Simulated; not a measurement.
## Tl2S: ³³S NMR of the central transition

Cell: a COD entry.

Space group R3:H (No. 146); a = 12.1500, c = 18.1900 Å, γ = 120.00°.

| site | Wyckoff | site symmetry | x | y | z |
| --- | --- | --- | --- | --- | --- |
| Tl1 | 9b | 1 | 0.4590 | 0.8697 | 0.5886 |
| Tl4 | 9b | 1 | 0.8018 | 0.5732 | 0.5698 |
| Tl7 | 9b | 1 | 0.1398 | 0.2386 | 0.5675 |
| Tl10 | 9b | 1 | 0.5740 | 0.7727 | 0.7713 |
| Tl13 | 9b | 1 | 0.2066 | 0.0821 | 0.4179 |
| Tl16 | 9b | 1 | 0.2045 | 0.0791 | 0.7517 |
| S19 | 3a | 3. | 0.0000 | 0.0000 | 0.0365 |
| S20 | 3a | 3. | 0.0000 | 0.0000 | 0.3078 |
| S21 | 3a | 3. | 0.0000 | 0.0000 | 0.6406 |
| S22 | 9b | 1 | 0.6692 | 0.9963 | 0.3602 |
| S25 | 9b | 1 | 0.3325 | 0.9901 | 0.6467 |

One atom of each set is listed; the run and its k-mesh use a cell of 27 atoms with edges of 9.27, 9.27, 9.27 Å.

The numbers come from a DFT calculation (PBE, plane waves and PAW, scalar-relativistic, 420 eV cutoff, Γ-centred 3×3×3 k-points, Fermi–Dirac smearing 0.02 eV).

³³S has I = 3/2 and Q = -69.40 mb (Pyykkö 2018); at 16.4 T its Larmor frequency is ν₀ = 53.7 MHz. Only the quadrupole interaction is simulated: positions count from each site's isotropic chemical shift, and shift anisotropy, dipolar and J coupling are left out, though they dominate static lines narrower than about 10 kHz.

Q: Give C_Q, η, the quadrupolar product P_Q = |C_Q|(1 + η²/3)^½, the second-order isotropic shift and the breadth of the pattern (static powder) for each S site.

A: 

```json
{"site": "S19", "first shell": "6 Tl at 2.82–3.00 Å", "C_Q (MHz)": "2.43", "η": "0.00", "P_Q (MHz)": "2.43", "δ_QIS (ppm)": "-51.3", "breadth (kHz)": "14.3"}
{"site": "S20", "first shell": "6 Tl at 2.84–2.97 Å", "C_Q (MHz)": "2.43", "η": "0.00", "P_Q (MHz)": "2.43", "δ_QIS (ppm)": "-51.3", "breadth (kHz)": "14.3"}
{"site": "S21", "first shell": "6 Tl at 2.85–2.97 Å", "C_Q (MHz)": "1.81", "η": "0.00", "P_Q (MHz)": "1.81", "δ_QIS (ppm)": "-28.4", "breadth (kHz)": "7.93"}
{"site": "S22", "first shell": "6 Tl at 2.82–3.09 Å", "C_Q (MHz)": "3.38", "η": "0.25", "P_Q (MHz)": "3.41", "δ_QIS (ppm)": "-101", "breadth (kHz)": "33.8"}
{"site": "S25", "first shell": "6 Tl at 2.80–3.02 Å", "C_Q (MHz)": "2.74", "η": "0.30", "P_Q (MHz)": "2.78", "δ_QIS (ppm)": "-66.9", "breadth (kHz)": "23.0"}
```

δ_QIS = −(ν_Q²/30ν₀²)[I(I+1) − 3/4](1 + η²/3) × 10⁶ ppm with ν_Q = 3|C_Q|/[2I(2I−1)]; it falls as 1/B₀² in ppm, and the breadth as 1/B₀ in kHz.

An axis of threefold or higher order runs through S19, S20 and S21, so V_zz lies along it and η is zero.

The values hang on the deposited positions: relaxing the atoms moves V_zz on S21 from -1.08 to -0.88. Without spin–orbit coupling the gradients at and beside Tl can be off by some per cent, at some sites by more.

The run took 2 min of wall time (2 min of CPU time) and 1.4 GiB at its peak, on 1 thread of Intel Xeon Platinum 8259CL CPU @ 2.50GHz (Skylake/Cascade Lake) (x86_64; 16 cores open to the job, memory cap 3.0 GiB, no GPU), a shared host with a load of 0.4 a core.
